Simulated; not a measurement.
NbRu: checking dH/dP = V

Theory: DFT r2SCAN, scalar-relativistic, plane waves, PAW. Settings: 500 eV cutoff, 14×14×14 k-mesh, Gaussian smearing of 0.10 eV, no spin polarisation.

Reference structure (relaxed):

```
Nb Ru
1.0
     3.15868    0.00000    0.00000
     0.00000    3.15868    0.00000
     0.00000    0.00000    3.15868
Nb Ru
1 1
Direct
  0.00000 0.00000 0.00000
  0.50000 0.50000 0.50000
```

Cell and atoms were relaxed at each target pressure within the start's symmetry (Pm-3m), at zero temperature; other phases can be more stable under pressure. H = E + PV with P the target; E is the free energy at the smearing used, whose derivative the pressure is, per atom and counted from zero pressure.

| P (GPa) | V (Å³/atom) | E − E0 (meV) | H − H0 (meV) |
| --- | --- | --- | --- |
| 0 | 15.758 | 0.0 | 0.0 |
| 3 | 15.571 | 1.7 | 293.3 |
| 8 | 15.287 | 11.4 | 774.7 |
| 15 | 14.929 | 36.9 | 1434.7 |
| 30 | 14.281 | 126.9 | 2800.9 |
| 60 | 13.298 | 397.9 | 5378.0 |

Thermodynamics gives dH/dP = V along a relaxed path. Integrate V over P by the trapezoid rule and compare with the computed enthalpies.

With 1 eV/Å³ = 160.22 GPa, each step adds the mean volume times ΔP / 160.22:
```
P (GPa)  ∫V dP (meV) H − H0 (meV) difference (meV)
      3        293.3         293.3               0.0
      8        774.8         774.7               0.1
     15       1434.9        1434.7               0.2
     30       2802.3        2800.9               1.3
     60       5384.3        5378.0               6.4
```

V(P) curves upward, so the trapezoid rule runs high; integrating a smooth curve through the same points (P as a polynomial of degree 4 in ln V) puts that excess at about 6.5 meV at 60 GPa, against the 6.4 meV found.

At 60 GPa, how much of the enthalpy change is stored energy and how much is the PV term?

E rises by 398 meV/atom and PV is 60 × 13.298 / 160.22 = 4980 meV/atom, so PV makes 93 % of ΔH. So between rival structures at high pressure a small difference in volume can outweigh the difference in energy: 1 % of this volume is worth 49.8 meV/atom at this pressure.

What bulk modulus do the lowest pressures give?

From the pressures that the runs reached, -3.00 GPa (15.954 Å³) and 3.01 GPa (15.571 Å³), B = −ΔP/Δln V = 6.01 / 0.0243 = 248 GPa, a mean over that range.

Time and hardware: 7 of the runs behind this (inputs of 2 atoms) took 36 to 51 s of wall time each (median 38 s), on one thread of Arm Neoverse V1. Among them: r2SCAN cell relaxation, 50 s. Launch command: `dft run input.yaml --threads 1 --pin off --max-ram 2560MiB --backend cpu --events-out ev --progress --plain --runs-dir out`. The hosts were shared, and the program was a development build.
